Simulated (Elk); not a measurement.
## A series in volume per atom on YN

All results are calculated (Elk 11.2.3 patched). All-electron APW+lo DFT of a crystal at fixed atoms; charges and moments inside the muffin-tin spheres and between them, moments signed along the start.

Cell of the first row (space group Fm-3m, No. 225):
```
cell vectors (Å)
   0.0000     2.3887     2.3887
   2.3887     0.0000     2.3887
   2.3887     2.3887     0.0000
atoms (fractions of the cell vectors)
Y   0.00000  0.00000  0.00000
N   0.50000  0.50000  0.50000
```

Settings of every row: method all-electron APW+lo; functional PBE; relativity scalar; k mesh 10x10x10; filling fermi-dirac; smearing width 0.0272 eV; radius times cutoff 8; density cutoff 16 1/bohr; wave l max 10; potential l max 7; inner l max 3; radial mesh scale 2; empty states per atom 8; radial step 4; loop limit 120; point nuclei yes; added local orbitals none.

Atom:
```
element  start moment (sign of the seed field)  sphere radius (Å)
      Y                                      0             1.3229
      N                                      0             0.9155
```

Limits: small gap, it may come from the mesh.

```
row  volume per atom (Å³)  interstitial charge (electrons)
  1                 13.63                           2.8306
  2                13.637                           2.8319
  3                 13.92                           2.8801
  4                14.065                           2.9038
  5                 14.21                           2.9268
  6                  14.5                           2.9710
  7                14.645                           2.9921
  8                 14.79                           3.0127
  9                14.935                                ?
 10                 15.08                           3.0522
 11                 15.37                           3.0896
```

Question: what interstitial charge should row 9 give?

Worked fit of interstitial charge. Take t = volume per atom − 14, in Å³. The shown rows have t = -0.37, -0.363, -0.08, 0.065, 0.21, 0.5, 0.645, 0.79, 1.08, 1.37. Least squares give interstitial charge = 2.89306 + 0.163043 × t − 0.014401 × t² electrons; a straight line predicts inner rows, each left out in turn, worse (root mean square 0.0041 against 0.00018 electrons). The rows lie off it by -0.0002, -0.0001, 0.0002, 0.0002, 0.0001, 0.0000, -0.0001, -0.0002, -0.0001, 0.0002. The withheld row has t = 0.935, so the fit gives 2.89306 + 0.163043 × (0.935) − 0.014401 × (0.935)² = 3.0329 electrons.

The calculation gave 3.0327 electrons. The fit lies 0.0002 electrons (0.077 % of the column's range) above it; its largest miss of a shown row is 0.0002 electrons.

Run times: 11 timed runs behind this (inputs of 2 atoms) needed 22 to 35 s of wall time each (median 23 s), on one thread of Arm Neoverse V2 or Intel Xeon 6975P-C (Granite Rapids), where recorded. Some hosts were shared with other jobs, which can slow a run.
